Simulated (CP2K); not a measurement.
Runs of CP2K 2026.2 on C. It takes space group Fd-3m (No. 227, cubic). The conventional cell has a = 3.567 Å, b = 3.567 Å, c = 3.567 Å, α = 90.00°, β = 90.00°, γ = 90.00°. C (site symmetry -43m) is surrounded by 4 C at 1.54 Å. This isn't the form of C at room conditions, which is graphite.

| task | level | potentials or basis | cell | smearing | NGRIDS | EXTRAPOLATION | basis sets | potentials | optimiser | gap on the mesh (eV) | pressure (GPa) | relaxed volume (Å³/atom) |
| --- | --- | --- | --- | --- | --- | --- | --- | --- | --- | --- | --- | --- |
| relaxation of cell and atoms | RPBE+D4 | POTENTIAL_UZH C GTH-PBE-q4; TZVP-MOLOPT-PBE-GTH basis | relaxed | fermi-dirac 0.05 eV | 5 | USE_PREV_P | C TZVP-MOLOPT-PBE-GTH-q4 | C GTH-PBE-q4 of POTENTIAL_UZH | BFGS | 4.63 | 0.0 | 5.56 |
| band structure | SCAN | POTENTIAL_UZH C GTH-SCAN-q4; TZVP-MOLOPT-SCAN-GTH basis | as given | fermi-dirac 0.05 eV | 4 | - | C TZVP-MOLOPT-SCAN-GTH-q4 | C GTH-SCAN-q4 of POTENTIAL_UZH | - | 4.63 | -4.5 | - |
| band structure | TB-mBJ | POTENTIAL_UZH C GTH-PBE-q4; TZVP-MOLOPT-PBE-GTH basis | as given | fermi-dirac 0.1 eV | 5 | - | C TZVP-MOLOPT-PBE-GTH-q4 | C GTH-PBE-q4 of POTENTIAL_UZH | - | 4.53 | - | - |
| band structure | r2SCAN | POTENTIAL_UZH C GTH-SCAN-q4; TZVP-MOLOPT-SCAN-GTH basis | as given | fermi-dirac 0.05 eV | 5 | - | C TZVP-MOLOPT-SCAN-GTH-q4 | C GTH-SCAN-q4 of POTENTIAL_UZH | - | (b) | -2.9 | - |
| relaxation of cell and atoms | RPBE+D3(BJ) | POTENTIAL_UZH C GTH-PBE-q4; TZVP-MOLOPT-PBE-GTH basis | relaxed | fermi-dirac 0.05 eV | 4 | USE_PREV_P | C TZVP-MOLOPT-PBE-GTH-q4 | C GTH-PBE-q4 of POTENTIAL_UZH | BFGS | (a) | 0.0 | 5.50 |

Alike in all rows: no spin polarisation; k mesh 13 × 13 × 13.

**Question.** Estimate the missing entries.

**Answer.** (a) 4.65; (b) 4.41.

Caveats: the basis of atomic orbitals isn't converged, which shifts pressures, moduli and gaps; the potentials were made for another functional, which shifts forces and pressure (some runs); an odd mesh through Γ misses points on the zone boundary, where band edges often lie (some runs); the run breaks the cell's symmetry a little (some runs); this is a model potential without an energy functional, so only levels have meaning (some runs).

Wall times with 2 atoms in the input: r2SCAN band structure, 1.8 min; TB-mBJ band structure, 1.9 min; SCAN band structure, 2.1 min; RPBE+D4 cell relaxation, 4.8 min; RPBE+D3(BJ) cell relaxation, 5.2 min. They ran on one thread of Arm Neoverse V2. Launch command of the longest: `OMP_NUM_THREADS=1 cp2k.psmp -i c_vcrelax.inp -o c_vcrelax.out`. This isn't a like-for-like benchmark. The hosts were shared, so the times are rough.
